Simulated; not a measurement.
**NaVSe2 (R-3m): the held moment from field and pressure**

The source of the geometry is a structure from the Materials Project; atoms and cell stay fixed.

Functional, mesh and filling: PBE, 9×9×9 k mesh, Fermi–Dirac smearing of 0.05 eV. PAW means the program on its default frozen-core files. Site moments are integrated in spheres about the atoms.

The input and its command:

```yaml
crystal:
  lattice:
    - [1.8815272839, 1.0863002838, 6.7705448474]
    - [-1.8815272839, 1.0863002838, 6.7705448474]
    - [0.0, -2.1726005677, 6.7705448474]
  atoms:
    - { symbol: Na, position: [0.5, 0.5, 0.5] }
    - { symbol: V, position: [0.0, 0.0, 0.0], spin: 2.0 }
    - { symbol: Se, position: [0.2638869, 0.2638869, 0.2638869] }
    - { symbol: Se, position: [0.7361131, 0.7361131, 0.7361131] }
magnetization:
  spin_polarized: true
kpoints:
  mp_grid: { grid: [9, 9, 9] }
scf:
  occupations: { method: fermi_dirac, width: 0.05 }
  lower_state_search: "off"
hamiltonian:
  xc: pbe
  pseudopotentials: { kind: paw }
output:
  forces: true
  stress: true
  eigenvalues: true
  populations: true
  dos: { projected: true, de: 0.1, e_range: [-8, 5] }
  write_density: true
  write_potential: true
  elf: true
  volumetric_format: npy
```

Command: `dft run input.yaml --threads 2 --pin off --max-ram 6144MiB --backend cpu --events-out ev --progress --plain --runs-dir out`

The free run ends with 2.00 μB per cell. Further runs hold the cell's moment M by two Fermi levels; B is half their difference over μB, positive where the field raises M. Some of them:

| M (μB/cell) | B (T) | ΔF over the free run (meV/cell) | pressure (GPa) |
| --- | --- | --- | --- |
| 1.34 | -5549 | 245.3 | -0.6 |
| 1.80 | -6813 | 74.3 | 0.2 |
| 3.00 | 16104 | 673.7 | 2.3 |

**Question.** Another run of the series gave B (T) = -2148, ΔF over the free run (meV/cell) = 415.8, pressure (GPa) = -1.5. Which moment was held?
A. 2.50
B. 2.20
C. 0.66

**Answer.** C. M (μB/cell) = 0.66.

**Question.** Another run of the series gave B (T) = 12303, ΔF over the free run (meV/cell) = 266.5, pressure (GPa) = 1.4. Which moment was held?
A. 2.50
B. 0.66
C. 2.20

**Answer.** A. M (μB/cell) = 2.50.

The whole series:

| M (μB/cell) | B (T) | ΔF over the free run (meV/cell) | pressure (GPa) |
| --- | --- | --- | --- |
| 0.66 | -2148 | 415.8 | -1.5 |
| 1.34 | -5549 | 245.3 | -0.6 |
| 1.80 | -6813 | 74.3 | 0.2 |
| 2.20 | 8638 | 78.4 | 0.9 |
| 2.50 | 12303 | 266.5 | 1.4 |
| 3.00 | 16104 | 673.7 | 2.3 |

The runs typed with the search for lower states off end where their start leads. These are results for the start and cell typed. The real compound can order otherwise, in a larger cell, or not at all, since semilocal functionals without spin fluctuations often overstate magnetism; near a collapse of the moment, mesh and smearing move it by tens of per cent.

Time and hardware: 7 timed runs behind this (inputs of 4 atoms) needed 36 to 66 s of wall time each (median 39 s), on 2 threads of Arm Neoverse N1. The hosts were shared with other jobs. The program was a development build.
